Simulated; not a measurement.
## CaF2 with Li replacing Ca: do the settings matter for the field gradients?

Cell: a supercell of CaF2 (fluorite type, Fm-3m) built from a Materials Project structure (computed, not necessarily an observed phase), with all atoms left at the host's positions.

Space group Fm-3m (No. 225); a = 11.0321 Å.

```
site  Wyckoff  site symmetry       x       y       z
  Li       4a           m-3m  0.0000  0.0000  0.0000
 Ca2      24d           m.mm  0.2500  0.2500  0.0000
 Ca8       4b           m-3m  0.5000  0.5000  0.5000
  F9      32f            .3m  0.3750  0.3750  0.3750
 F12      32f            .3m  0.8750  0.6250  0.6250
```

One atom of each set is listed; the run and its k-mesh use a cell of 24 atoms with edges of 7.80, 7.80, 7.80 Å.

Reference run. All values are calculated (DFT, PBE, plane waves and PAW, scalar-relativistic, 420 eV cutoff, Γ-centred 3×3×3 k-points, Fermi–Dirac smearing 0.01 eV, cell charge -1), not measured.

Question: The input is changed as follows: `crystal.symmetry`: not typed → {detect: false}; `hamiltonian.dispersion`: not typed → d3bj. What happens to V_zz (10²¹ V/m²) and η?

Answer: 

```csv
site,V_zz reference,η reference,V_zz changed,η changed
Li,0.00,–,<0.005,–
Ca2,-0.73,0.83,-0.73,0.83
F9,0.19,0.00,0.19,0.00
F12,-0.62,0.00,-0.62,0.00
```

All printed values agree. Other sites with |V_zz| of 0.02 or less aren't listed. The dispersion term depends on the positions alone and leaves the density as it is. Without symmetry the run does more work for the same result. SCF iterations: 8 and 8.

On the reference run: The defect repeats with the cell of 24 atoms, so it feels its images: sites between two images don't show the values beside a lone defect, and zeros or small values of η there can come from the images' arrangement. A uniform background compensates the cell's charge. The neighbours have not yet relaxed around the defect (largest force 0.31 eV/Å), so a real crystal will differ.

Time and hardware: of two timed runs behind this (inputs of 24 atoms), the shorter needed 18 s of wall time and the longer 82 s, on one thread of Arm Neoverse V2. Launch command: `dft run input.yaml --threads 1 --pin off --max-ram 2560MiB --backend cpu --events-out ev --progress --plain --runs-dir out`. The machines were shared, and the program was a development build.
